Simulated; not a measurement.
**Does K2MgF4 in P-42m form from KF and MgF2?**

Plane-wave DFT with scalar-relativistic PAW potentials, cutoff 420 eV, Γ-centred meshes chosen by cell and gap, Gaussian smearing with energies taken to zero width. Every cell was relaxed (cell and atoms) in a run of its own, within the symmetry of its start. Functional: PBE.

The ternary relaxed to P-42m, 7 atoms in the computed cell, a = 6.273 Å, c = 4.295 Å; sites (symmetry × multiplicity) K 222. × 2, Mg -42m × 1, F ..m × 4.

Total energies hold large constants for each element; a whole number of eV per atom of each element is taken off below, which cancels in a balanced reaction.

| compound | lowest structure computed | structures tried | V (Å³/atom) | gap on mesh (eV) | E (eV per formula unit, common shift removed) |
| --- | --- | --- | --- | --- | --- |
| K2MgF4 | P-42m | 2 | 24.14 | 5.59 | -18.6764 |
| KF | Fm-3m | 4 | 19.91 | 5.96 | -4.8030 |
| MgF2 | P4_2/mnm | 7 | 11.38 | 6.84 | -9.5552 |

Problem. Balance the reaction and work out its energy at 0 K.

Solution. The balance is 2 KF + MgF2 → K2MgF4. ΔE = 0.485 eV per formula unit, 69 meV/atom, and the volume changes by 48.5 %. This form of the ternary lies above these binaries, so at 0 K it is at best metastable, by at least this much. Against the elements it is bound by 2.99 eV/atom, 43 times the size of this reaction energy: the binaries together are bound more strongly still, and stability is decided by the small difference. A lower form of a binary that wasn't tried would raise the value, and a lower form of the ternary would lower it.

Cost: 6 timed runs behind this needed 3.8 s to 3.2 min of wall time each (median 4.8 s), on one thread of Arm Neoverse V1 or Intel Xeon 6975P-C (Granite Rapids), where recorded. Launch command of the longest: `dft run input.yaml --threads 1 --pin off --max-ram 2560MiB --backend cpu --events-out ev --progress --plain --runs-dir out`. Some hosts were shared with other jobs. The program was a development build.
